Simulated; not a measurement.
**Li₂Ti₃ZnO₈: field gradients at two levels of theory**

Cell: a computed structure from the Materials Project (it need not be an observed phase).

```cif
data_Li2Ti3ZnO8
_symmetry_space_group_name_H-M 'R3m:H'
_symmetry_Int_Tables_number 160
_cell_length_a 5.9836
_cell_length_b 5.9836
_cell_length_c 14.5852
_cell_angle_alpha 90.000
_cell_angle_beta 90.000
_cell_angle_gamma 120.000
loop_
_atom_site_label
_atom_site_type_symbol
_atom_site_symmetry_multiplicity
_atom_site_Wyckoff_symbol
_atom_site_fract_x
_atom_site_fract_y
_atom_site_fract_z
Li1 Li 3 a 0.0000 0.0000 0.6256
Li2 Li 3 a 0.0000 0.0000 0.2458
Ti Ti 9 b 0.1638 0.8362 0.4595
Zn Zn 3 a 0.0000 0.0000 0.0077
O7 O 3 a 0.0000 0.0000 0.8670
O8 O 9 b 0.1530 0.8470 0.7186
O11 O 3 a 0.0000 0.0000 0.3846
O12 O 9 b 0.8478 0.1522 0.5283
```

One atom of each set is listed; the run and its k-mesh use a cell of 14 atoms with edges of 5.96, 5.96, 5.96 Å.

First run. Level of theory: DFT, PBE, plane waves and PAW, scalar-relativistic, 420 eV cutoff, Γ-centred 5×5×5 k-points, Fermi–Dirac smearing 0.02 eV.

| site | V_zz (10²¹ V/m²) | η |
| --- | --- | --- |
| Ti | 5.68 | 0.05 |
| Zn | 2.15 | 0.00 |
| O7 | 2.85 | 0.00 |
| O8 | 4.26 | 0.74 |
| O11 | -0.70 | 0.00 |
| O12 | -1.93 | 0.39 |

Second run. The same atoms and settings, except that the functional is r2SCAN and the cutoff is 500 eV.

Question: What does the second run give?

Answer: 

```json
{"site": "Ti", "V_zz": "5.66", "η": "0.06", "change of V_zz": "-0.02"}
{"site": "Zn", "V_zz": "2.19", "η": "0.00", "change of V_zz": "+0.04"}
{"site": "O7", "V_zz": "2.58", "η": "0.00", "change of V_zz": "-0.27"}
{"site": "O8", "V_zz": "4.10", "η": "0.86", "change of V_zz": "-0.16"}
{"site": "O11", "V_zz": "-0.83", "η": "0.00", "change of V_zz": "-0.13"}
{"site": "O12", "V_zz": "-2.22", "η": "0.25", "change of V_zz": "-0.29"}
```

The largest change of V_zz is on O12, from -1.93 to -2.22. In per cent, |V_zz| changes by 0 on Ti, +2 on Zn, -10 to +20 on O (all sites that start above 0.5). Sites with |V_zz| of 0.02 or less aren't listed.

For the second run: At this cell the r2SCAN pressure is -6 GPa, so with r2SCAN the cell would shrink if it were relaxed. The entry's cell may itself be off. The largest force is 0.4 eV/Å, so the atoms aren't at the calculated equilibrium and relaxing them would move these values. With these PAW files V_zz is typically within 2 to 3 % of all-electron values, but misses above 10 % occur on Zn.

Run times: of two timed runs behind this (inputs of 14 atoms), the shorter took 33 s of wall time and the longer 62 s, on one thread of Arm Neoverse V1. Launch command: `dft run input.yaml --threads 1 --pin off --max-ram 2560MiB --backend cpu --events-out ev --progress --plain --runs-dir out`. The hosts were shared, and the program was a development build.
